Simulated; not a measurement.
BaS₂: a fit and a missing row

BaS₂, C2/c, a = 8.985 Å, b = 4.638 Å, c = 8.892 Å, β = 117.9°. The structure is a COD entry; whether it is the stable form wasn't checked. The program: LDA, PAW, 420 eV, Γ-centred 8×8×4 mesh on 6 atoms, Gaussian smearing 0.02 eV; no spin polarisation. Shape and atoms are relaxed at each volume; pressure is positive in compression.

| V (Å³/atom) | P (GPa) |
| --- | --- |
| 25.662 | 2.91 |
| 26.481 | 1.43 |
| 27.300 | 0.00 |
| 28.119 | -1.23 |
| 28.938 | ? |

Question: Take V0 = 27.300 Å³/atom, fit the third-order Birch–Murnaghan form to the other rows, and predict the missing pressure.

Answer: With the Eulerian strain f = ½[(V0/V)^(2/3) − 1] and y = P/[3f(1 + 2f)^(5/2)], the form is the line y = B0 + 1.5 B0 (B0′ − 4) f. Rows (f, y): 0.02106, 41.5; 0.01026, 44.2; -0.00976, 44.1. Means f = 0.007187, y = 43.267; Σ(Δf)² = 0.0004891, ΣΔfΔy = -0.03576; the slope is their ratio. y = 43.79 − 73.12 f GPa, so B0 = 43.8 GPa and B0′ = 4 + 2 × (-73.12)/(3 × 43.79) = 2.89. At V = 28.938, f = -0.01905, y = 45.18 and P = -2.34 GPa. The run gave -2.28 GPa, so the fit is 0.06 GPa too low, within twice the rms miss on the fitted rows (0.04 GPa). The form still works here, 33 % of the fitted range beyond its end.

Wall time of the runs with 6 atoms in the input, where recorded: LDA fixed-volume relaxation (4 runs), 60 s to 2 min each; LDA cell relaxation, 1.9 min. They ran on one thread of Arm Neoverse V2. The times give a sense of scale, and aren't a controlled comparison. The hosts were shared, so the times are rough. The program was a development build.
